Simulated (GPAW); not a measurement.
# HgSe: relaxation of cell and atoms with PBEsol+D4

The system is HgSe.

```
Hg Se
1.0
     0.00000    3.03900    3.03900
     3.03900    0.00000    3.03900
     3.03900    3.03900    0.00000
Hg Se
1 1
Direct
  0.00000 0.00000 0.00000
  0.75000 0.75000 0.75000
```

- Program: GPAW 26.7.0
- Task: relaxation of cell and atoms
- Functional: PBEsol
- Dispersion: D4
- Potentials or basis: PAW data sets generated in the run's folder for this functional
- Cutoff: 600 eV
- Basis: pw
- k mesh: 8 × 8 × 8
- Occupations: fermi-dirac, width 0.05 eV
- Spin: no spin polarisation
- Maxiter: 150
- Optimizer: BFGS
- Fmax: 0.01 eV/Å
- Max steps: 40
- Convergence: density=1e-05 forces=0.0001

```json
{"Relaxed volume": "28.46 Å³/atom", "Relaxed cell": "a = 4.318 Å, b = 4.318 Å, c = 4.318 Å, α = 60.00°, β = 60.00°, γ = 60.00°", "Space group after relaxing (to 0.05 Å)": "F-43m (No. 216)", "Energy gained by relaxing": "1.0 meV/atom", "Ionic steps": "3", "Pressure after relaxing": "0.0 GPa", "Band gap on the k mesh": "none (metal or under the smearing width)", "Dispersion energy per atom": "-0.203 eV"}
```

The path:
```csv
step,energy change (eV),largest force (eV/Å),pressure (GPa),volume (Å³)
1,0.0000,0.0000,0.80,56.13
2,-0.0008,0.0000,0.63,56.30
3,-0.0021,0.0000,0.01,56.92
```

Final structure:
```cif
data_structure
_symmetry_space_group_name_H-M 'P 1'
_symmetry_Int_Tables_number 1
_cell_length_a 4.3177
_cell_length_b 4.3177
_cell_length_c 4.3177
_cell_angle_alpha 60.000
_cell_angle_beta 60.000
_cell_angle_gamma 60.000
_cell_volume 56.92
loop_
_atom_site_label
_atom_site_type_symbol
_atom_site_fract_x
_atom_site_fract_y
_atom_site_fract_z
_atom_site_occupancy
Hg1 Hg 0.00000 0.00000 0.00000 1
Se1 Se 0.75000 0.75000 0.75000 1
```

Levels at points of the mesh, in eV from the Fermi level:
```tsv
k point	band 8	band 9	band 10	band 11	band 12	band 13	band 14
(0.00, 0.00, 0.00)	-6.55	-6.55	-0.99	-0.06	-0.06	-0.06	5.40
(0.50, 0.00, 0.00)	-6.51	-6.22	-5.48	-1.02	-1.02	1.06	6.15
(0.50, 0.50, 0.00)	-6.44	-6.18	-5.08	-2.33	-2.33	2.75	2.85
(0.50, 0.50, 0.50)	-6.51	-6.22	-5.48	-1.02	-1.02	1.06	6.15
```

Run time: 100 s on 1 thread of Arm Neoverse V1, with other jobs on the host, peak memory 0.25 GiB.

Caveat: the real-space grid changes only in steps as the cell moves; pairwise dispersion overbinds metals, which lowers pressure and volume. Zero-point motion and thermal expansion aren't in these numbers.
